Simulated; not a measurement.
Al2O3: moving Al off its site

Al2O3, Cmc2_1, a = 9.634 Å, b = 5.468 Å, c = 4.889 Å. This isn't the usual stable structure of the compound. The program: LDA, PAW, 420 eV, Γ-centred 6×6×6 mesh on 10 atoms, Gaussian smearing 0.05 eV; no spin polarisation.

```xyz
10
Lattice="4.8172 -2.7339 0.0000 4.8172 2.7339 0.0000 0.0000 0.0000 4.8893" Properties=species:S:1:pos:R:3 pbc="T T T"
Al    8.0188   -0.8817    4.5522
Al    1.6155   -0.8817    4.5522
Al    8.0188    0.8817    2.1076
Al    1.6155    0.8817    2.1076
O     4.8172   -1.5347    2.4071
O     7.5047   -0.6542    2.8683
O     2.1297   -0.6542    2.8683
O     7.5047    0.6542    0.4236
O     2.1297    0.6542    0.4236
O     4.8172    1.5347    4.8517
```

Atom 1 (Al) moves by x along the unit vector (0.965, -0.190, 0.179), with its periodic images; all else is held. y is the free energy of the cell over the start, F the force along the path summed over the moved atoms.

```
  x (Å) y (meV) F (eV/Å)
-0.3000   1122.0      6.05
-0.2250    694.6      5.28
-0.1500    340.3      4.09
-0.0750     94.0      2.38
 0.0000      0.0      0.00
 0.0750        ?         ?
 0.1500    521.8     -7.79
 0.2250   1328.4    -14.08
 0.2625   1930.5    -18.15
 0.3000   2699.7    -23.02
```

Problem. Fit y = c2 x² + c3 x³ + c4 x⁴ to the energies of the other rows, give the force constant, and predict energy and force of the missing row.

Solution. Least squares on the rows shown. y = 18352 x² + 28898 x³ + 31775 x⁴. The force constant is 2 c2 = 36.7 eV/Å² (for all images moving together, not for a lone atom). The force −dy/dx at the missing row is -3.29 eV/Å (computed -3.27). At x = 0.0750 the fit asked for gives 116.4 meV. The run gave 116.2 meV, so the fit is 0.2 meV too high, within the rms miss on the fitted rows (8.8 meV).

Cost: 10 runs of about 14 core-minutes in all, on Intel Xeon Processor @ 2.50GHz (Skylake/Cascade Lake) (shared hosts).